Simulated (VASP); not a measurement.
A run of VASP 6.6.1 is set up as follows.

File INCAR:

```
PREC = Accurate
ENCUT = 520
EDIFF = 1E-7
ISMEAR = 0
SIGMA = 0.02
LREAL = False
LASPH = True
NELM = 100
ALGO = Fast
ISIF = 2
LWAVE = False
LCHARG = False
GGA = PE
IVDW = 12
NBANDS = 12
```

File KPOINTS:

```
Automatic mesh
0
Gamma
  8 8 8
```

File POSCAR:

```
RbH
1.0
    0.0000000000      2.9681026506      2.9681026506
    2.9681026506      0.0000000000      2.9681026506
    2.9681026506      2.9681026506      0.0000000000
Rb H
1 1
Direct
    0.0000000000      0.0000000000      0.0000000000
    0.5000000000      0.5000000000      0.5000000000
```

Potentials or basis: VASP PAW PBE potentials, release 64 (Rb_sv, H).

Launch:

```sh
$ cat potpaw_PBE.64/Rb_sv/POTCAR potpaw_PBE.64/H/POTCAR > POTCAR
$ mpirun -np 1 vasp_std > vasp.out
```

(1) Predict the dispersion energy per atom.

(2) Predict the band gap on the k mesh.

(3) What does it give for the pressure?

## Answers

(1) -0.121 eV.

(2) 2.89 eV, direct.

(3) 0.0 GPa.

Cost: the PBE+D3(BJ) single point behind this (2 atoms in its input) took 44 s of wall time on one MPI rank of AMD EPYC 7R43 (Zen 3). The host was shared, so the time is rough.
